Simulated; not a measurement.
# MnAu (Pm-3m): settings compared

The runs below take MnAu through phonons, band structure, single point, equation of state, with PBE, r2SCAN, B3LYP.

Program: an electronic-structure code. These are calculated values, not measurements. Logs are shortened: lines on timing, memory, paths and dates and some standing lists are left out, and cuts for length are marked.

## 1. The crystal as given

Symmetry: Pm-3m, No. 221, cubic system. Conventional cell: a = 3.208 Å, b = 3.208 Å, c = 3.208 Å, α = 90.00°, β = 90.00°, γ = 90.00°. Au (site symmetry m-3m) is surrounded by 8 Mn at 2.78 Å. Around Mn (site symmetry m-3m) lie 8 Au at 2.78 Å.

The cell comes from a database or a generator and needn't be the stable form of this composition.

## 2. Phonons, PBE, collinear spin, ferromagnetic start

input.yaml

```yaml
crystal:
  lattice:
    - [3.20775807, 0.0, 0.0]
    - [0.0, 3.20775807, 0.0]
    - [0.0, 0.0, 3.20775807]
  atoms:
    - { symbol: Au, position: [0.0, 0.0, 0.0] }
    - { symbol: Mn, position: [0.5, 0.5, 0.5], spin: 4.0 }
hamiltonian:
  xc: pbe
  pseudopotentials: { kind: paw }
magnetization:
  spin_polarized: true
kpoints:
  mp_grid: { grid: [6, 6, 6] }
scf:
  occupations: { method: fermi_dirac, width: 0.05 }
phonons:
  method: dfpt
```

Potentials or basis: built-in PAW.

Started as:

```console
$ dft run input.yaml --threads 2 --pin off --max-ram 5632MiB --backend cpu --events-out ev --progress --plain --runs-dir out
```

The program printed:

```text
Warning: RAYON_NUM_THREADS=2 ignored (pool sized by the plan → 2); use --threads N
Engine: dft, x86_64-unknown-linux-gnu
Pseudopotentials: kind: paw
Pseudopotential: Au, paw, valence charge 19, recommended cutoff 420 eV (normal), Au.paw
Pseudopotential: Mn, paw, valence charge 15, recommended cutoff 420 eV (normal), Mn.paw
Functional definition: PBE
  parameter kappa = 0.804
  parameter beta = 0.06672455060314922
  exchange = pbe_x(kappa = kappa, mu = beta*pi^2/3)
  correlation = pbe_c(beta = beta)
Crystal: 2 atoms, lattice volume = 33.007 Å³
Basis set: ecut = 420 eV, 619 PW (Γ), exchange–correlation on 48×48×48 points (8 copies of the dense FFT grid, shifted against one another)
Bands: 23, of which v1, the nominal top of the filled ones, is band 17 counted from 1 (16 counted from 0)
Symmetry: 48 space group operations
Space group: Pm-3m (ITA 221), of the structure as read, at distance tolerance 3.2e-5 Å
Magnetic group: BNS 221.92 (UNI 1594), of the structure as read, at distance tolerance 3.2e-5 Å
k-points: 20 of 216
Non-local potential: Au, projectors of the file, l = 0: 3, l = 1: 2, l = 2: 2, l = 3: 1
Non-local potential: Mn, projectors of the file, l = 0: 3, l = 1: 2, l = 2: 3, l = 3: 1
PAW form: soft (Blöchl's): semilocal exchange-correlation on the pseudo side does not see the compensation charge
PAW one-centre angular grid: Au, 590 points (default); XC on 64 Gauss nodes
PAW one-centre angular grid: Mn, 590 points (default); XC on 64 Gauss nodes
Initial density: superposition of atomic densities (chi_scale 0.1, normalization cell, long waves kept (reshape's long-wave potential 0.00 eV rms))
Starting moments: Σ|m| = 4 μB on 1 of 2 sites
Initial wavefunctions: pseudopotential atomic-orbital guess
Functional: x = pbe(κ = 0.804, μ = 0.2195149727645171), c = pbe(β = 0.06672455060314922)
SCF 1 converged in 11 iterations: F = -17048.152738 eV  dr2 = 6.92e-8
a single point of the input's cell can leave the moments in the input for a lower state (scf.lower_state_search): this run first made a single point of its cell. This run's own SCFs start from the density of the state that the single point found, with the moments in the input. The single point stayed on the moments in the input.
k-points: 40 of 216 (irreducible under 8 space group operations, time reversal used)
Initial density: read from a saved state, or passed on in memory by an earlier SCF of this step, an earlier step, the calling program or the single point that the run made first
Stability of the state it starts from, as read at its close in the collinear treatment: not read negative (Ritz values of 1 − χ₀K, real part plus size of imaginary part, from 0.78 to 1.0, by its mixing steps under the symmetry group of the SCF that read it); its run was given moments
Starting moments: Σ|m| = 4 μB on 1 of 2 sites; this step starts from the density that it was given
iter 1 solved again at ethr=2.26e-9 eV; its pass at ethr=3.10e-3 eV (dr2=7.69e-7 eV) is discarded
SCF iter   1: F=—  HF=-17048.152738 eV  |F-HF|=—  |Δ(HF+E_count)|=         —  Δρ=6.66e-6 (↑6.66e-6 ↓3.45e-6)  dr2=2.07e-8  dr2_m=2.86e-9  M=4.083 μB ∫|m|=4.229 μB  β_m=0.65  ethr=2.26e-9  ⟨swp⟩=4.0  Hψ=13435  notcnv=0
preconditioner: auto → none  [metal: Δε(μ)=0.039 eV  Ē_g=9.040 eV  σ=0.050 eV  W_gap=0.19  n_scr=6 (ndim 8)  ℏωp=27.4 eV  f_vac=0.000  D(μ)=1.76/eV (n_scr^D=18)]
SCF iter   2: F=—  HF=-17048.152738 eV  |F-HF|=—  |Δ(HF+E_count)|=   5.52e-8  Δρ=6.30e-6 (↑6.30e-6 ↓2.59e-6)  dr2=1.11e-8  dr2_m=3.77e-9  M=4.083 μB ∫|m|=4.229 μB  β_m=0.33  ethr=6.08e-11  ⟨swp⟩=2.0  Hψ=3160  notcnv=0
SCF iter   3: F=—  HF=-17048.152738 eV  |F-HF|=—  |Δ(HF+E_count)|=   5.82e-9  Δρ=1.12e-6 (↑6.70e-7 ↓1.12e-6)  dr2=2.65e-10  dr2_m=2.03e-10  M=4.083 μB ∫|m|=4.229 μB  β_m=0.67  ethr=3.28e-11  ⟨swp⟩=2.2  Hψ=2770  notcnv=0
SCF iter   4: F=—  HF=-17048.152738 eV  |F-HF|=—  |Δ(HF+E_count)|=   2.84e-9  Δρ=6.59e-7 (↑6.59e-7 ↓6.49e-7)  dr2=1.39e-10  dr2_m=1.07e-10  M=4.083 μB ∫|m|=4.229 μB  β_m=0.78  ethr=1.00e-12  ⟨swp⟩=2.0  Hψ=2912  notcnv=0
SCF iter   5: F=—  HF=-17048.152738 eV  |F-HF|=—  |Δ(HF+E_count)|=  1.67e-10  Δρ=9.13e-7 (↑9.13e-7 ↓2.54e-7)  dr2=3.26e-10  dr2_m=5.79e-11  M=4.083 μB ∫|m|=4.229 μB  β_m=0.57  ethr=1.00e-12  ⟨swp⟩=2.3  Hψ=2881  notcnv=0
SCF iter   6: F=—  HF=-17048.152738 eV  |F-HF|=—  |Δ(HF+E_count)|=  9.09e-11  Δρ=7.84e-8 (↑4.88e-8 ↓7.84e-8)  dr2=9.96e-13  dr2_m=1.07e-12  M=4.083 μB ∫|m|=4.229 μB  β_m=0.67  ethr=1.00e-12  ⟨swp⟩=2.4  Hψ=2810  notcnv=0
SCF iter   7: F=-17048.152738 eV  HF=-17048.152738 eV  |F-HF|=3.64e-12  |Δ(HF+E_count)|=  3.64e-12  Δρ=3.43e-8 (↑2.15e-8 ↓3.43e-8)  dr2=8.38e-13  dr2_m=7.35e-14  M=4.083 μB ∫|m|=4.229 μB  ethr=1.00e-12  ⟨swp⟩=3.4  Hψ=6723  notcnv=0
SCF 2 converged in 7 iterations: F = -17048.152738 eV  dr2 = 8.38e-13
DFPT response loops at Γ: preconditioner auto → Kerker (q_TF=auto, 2.742 Å⁻¹) (partly filled bands, converged f_vac=0.000); β = 1.00, the filter's whole step (`scf.mixing.beta` (0.30) is not read by the response loops under this deck's `scf.mixing.preconditioner`; to damp them name `kerker` or `kerker_dos`, under which they read `scf.mixing.beta`, and type it under 1.00, their step now; both keys bind the ground state too); Broyden in place of MSR1
SCF converged after 7 iterations
Magnetization: 4.0834 μB (19.0417 up, 14.9583 down)
Absolute magnetization: 4.2304 μB (∫|ρ↑−ρ↓|, with the PAW one-centre terms)
Spin contamination: 0.1270 ħ² per cell (⟨S²⟩ above its minimum at these occupations)
Per-site moments (μB) at R_I (Å): [(0.09169772227225094, 1.1459249908484985), (3.900652895522123, 1.1459249908484985)]
Free energy (F): -17048.152738 eV
Harris-Foulkes:  -17048.152738 eV  (|F-HF|=3.64e-12)
Internal energy: -17048.138322 eV  (E = F + TS)
E sigma→0 (E₀):  -17048.145530 eV
Entropy (-TS):   -0.014416 eV (-7.208 meV/atom)
Fermi energy:    17.496100 eV
--- Per-component energies (eV) ---
  E_band       = -480.797274
  E_kinetic    = 904.502513
  E_local      = -3709.271745  (includes V_loc(G=0)·N_el)
  E_nonlocal   = 321.557178
  E_hartree    = 1543.828938
  E_xc         = -340.246670
  E_vxc        = -418.768586  (∫ρ·V_xc dr)
  E_paw        = -11010.702626  (= ΣΔE_a)
  E_vpaw       = -666.476001  (= ΣTr[D̂ρ^β])
  E_aug_tail   = 0.001463  (compensation charges beyond the density's cutoff)
  E_ewald      = -4757.807373
  E_smearing   = -0.014416  (= −TS)
  E_closure    = -0.000000  (closes the sum)
  Σ components = -17048.152738   (vs F -17048.152738, Δ=0.00e0)
--- Band table (eV; the first three rows and the last of 80) ---
  k-point 0 ↑: bands = ["-88.5550", "-63.9238", "-39.9703", "-39.9703", "-39.9703", "-32.6582", "-32.6582", "-32.6582", "8.1914", "11.1699", "11.1699", "13.1097", "13.1097", "13.1097", "15.0793", "15.0793", "15.9719", "15.9719", "15.9719", "23.6253", "23.6253", "23.6253", "28.9290"]
  k-point 1 ↑: bands = ["-88.5548", "-63.9234", "-39.9780", "-39.9696", "-39.9696", "-32.6647", "-32.6581", "-32.6581", "8.6652", "11.3351", "11.4227", "13.0456", "13.0456", "13.2247", "14.8778", "15.1553", "15.6152", "15.6152", "15.8308", "21.1857", "24.5994", "24.5994", "29.5851"]
  k-point 2 ↑: bands = ["-88.5545", "-63.9227", "-39.9931", "-39.9682", "-39.9682", "-32.6776", "-32.6578", "-32.6578", "9.8788", "11.7407", "12.0203", "12.9177", "12.9177", "13.5015", "14.3970", "15.0347", "15.0347", "15.2902", "15.5020", "17.8436", "26.9752", "26.9752", "29.6875"]
  k-point 39 ↓: bands = ["-88.4667", "-59.7038", "-39.8938", "-39.8938", "-39.8938", "-28.5459", "-28.5459", "-28.5459", "11.7763", "11.7763", "11.7763", "14.5031", "14.5031", "16.2231", "16.2231", "16.2231", "19.6871", "19.6871", "20.5901", "24.3122", "24.3122", "24.3122", "24.5899"]
--- Phonons (Γ-DFPT): 2 representative perturbations + reference, on 40 of 216 k-points (Σ response iterations 6) ---
  k mesh reduced under 8 symmetry operations, with k and −k counted as one. Each operation leaves every solved perturbation unchanged. A smaller set is not used because it would not reduce the number of displacements times k-points to solve
  ASR residual: 7.290e-4 → 0.000e0 eV/Å²; symmetrization residual: 2.149e-6 eV/Å²
  ASR residual per site (eV/Å²): 5.36e-5 7.29e-4
  Γ frequencies (cm⁻¹): 0.00 0.00 0.00 159.09 159.09 159.09
  non-analytic LO–TO correction: not included (Born effective charges unavailable; polar crystals: no LO–TO splitting at Γ)
```

Run time: 39 s. Hardware: 2 threads of AMD EPYC (Zen 3), shared host; peak memory 0.52 GiB.

What came out:

| Property | Result |
| --- | --- |
| Free energy | -17048.1527 eV |
| Band gap on the k mesh | none (metal or under the smearing width) |
| Net moment | 4.08 μB per cell |
| Absolute moment | 4.23 μB per cell |
| Site moments | Au +0.09; Mn +3.90 μB |
| Highest phonon frequency at Γ | 159 cm⁻¹ |

Levels at points of the mesh, in eV from the Fermi level:
Spin up:
```csv
k point,band 16,band 17,band 18,band 19,band 20,band 21,band 22,band 23
"(0.00, 0.00, 0.00)",-2.42,-1.52,-1.52,-1.52,6.13,6.13,6.13,11.43
"(0.00, 0.00, -0.50)",-2.71,-2.71,-2.24,-2.20,-1.31,12.03,12.03,12.09
"(0.00, -0.50, -0.50)",-1.95,-1.30,-1.30,-0.96,-0.96,2.43,4.98,12.73
"(-0.50, 0.00, 0.00)",-2.71,-2.71,-2.24,-2.20,-1.31,12.03,12.03,12.09
"(-0.50, 0.00, -0.50)",-1.95,-1.30,-1.30,-0.96,-0.96,2.43,4.98,12.73
"(-0.50, -0.50, -0.50)",-3.06,-1.92,-1.92,3.16,5.41,5.46,5.46,5.46
```
Spin down:
```csv
k point,band 11,band 12,band 13,band 14,band 15,band 16,band 17,band 18,band 19,band 20
"(0.00, 0.00, 0.00)",-6.00,-4.02,-4.02,-4.02,0.84,0.84,1.82,1.82,1.82,6.60
"(0.00, 0.00, -0.50)",-4.56,-4.56,-4.02,-3.75,-2.15,-0.01,0.56,0.56,1.41,2.38
"(0.00, -0.50, -0.50)",-4.82,-4.82,-3.04,-1.53,-0.61,-0.61,1.16,1.86,1.86,2.15
"(-0.50, 0.00, 0.00)",-4.56,-4.56,-4.02,-3.75,-2.15,-0.01,0.56,0.56,1.41,2.38
"(-0.50, 0.00, -0.50)",-4.82,-4.82,-3.04,-1.53,-0.61,-0.61,1.16,1.86,1.86,2.15
"(-0.50, -0.50, -0.50)",-5.72,-2.99,-2.99,-1.27,-1.27,-1.27,2.19,2.19,3.09,6.82
```

Phonon frequencies in cm⁻¹ (negative: imaginary):
```csv
q point,frequencies
"(0.000, 0.000, 0.000)",0 0 0 159 159 159
```

(Part 1 of 3 ends here.)
